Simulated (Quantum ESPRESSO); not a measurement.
## HgF2 under changes of volume

One of the cells (14.169 Å³/atom); the others are scaled copies at fixed shape and fractional positions:

```
Hg F
1.0
     0.00000    2.77000    2.77000
     2.77000    0.00000    2.77000
     2.77000    2.77000    0.00000
Hg F
1 2
Direct
  0.00000 0.00000 0.00000
  0.75000 0.75000 0.75000
  0.25000 0.25000 0.25000
```

* Program: Quantum ESPRESSO 7.5
* Functional: LDA
* Potentials or basis: GBRV 1.5 LDA
* Cutoff: 612 eV
* Density cutoff: 4898 eV
* k mesh: 8 × 8 × 8
* Occupations: fermi-dirac, width 0.05 eV
* Spin: no spin polarisation

```csv
volume (Å³/atom),energy over the lowest point (meV/atom),pressure (GPa),gap on the mesh (eV)
13.319,2.03,2.5,0.57
13.603,0.00,-0.2,0.57
13.886,2.31,-2.5,0.58
14.169,?,?,?
14.453,18.16,-6.4,0.59
14.736,30.76,-7.9,0.59
15.019,45.96,-9.3,0.59
```

Question: What does the run at 14.169 Å³/atom give?

Answer: Energy over the lowest point 8.56 meV/atom; pressure -4.6 GPa; gap on the mesh 0.58 eV.

Worked out: A Birch-Murnaghan fit of order 3 (a polynomial in V^(-2/3)) to the other rows has its minimum at 13.59 Å³/atom with B0 = V·E''(V) = 120 GPa and B' = 5.1. It gives 8.53 meV/atom at 14.169 Å³/atom, against the run's 8.56, and -dE/dV = -4.5 GPa, against -4.6. A straight line through the other rows of the gap, of slope 0.197 eV per unit of ln V (its deformation potential), gives 0.58 eV, against the run's 0.58.

Energies are extrapolated to zero smearing.

Caveats: spin-orbit coupling is left out, which moves the levels of the heavy elements.

Run times: 7 timed runs behind this (LDA single point; inputs of 3 atoms) took 5.6 to 9.2 s of wall time each (median 6.7 s), on 2 MPI ranks of Intel Xeon 6975P-C (Granite Rapids). Launch command: `OMP_NUM_THREADS=1 mpirun -n 2 pw.x -nk 2 -in pw.in > pw.out`. The hosts were shared, so the times are rough.
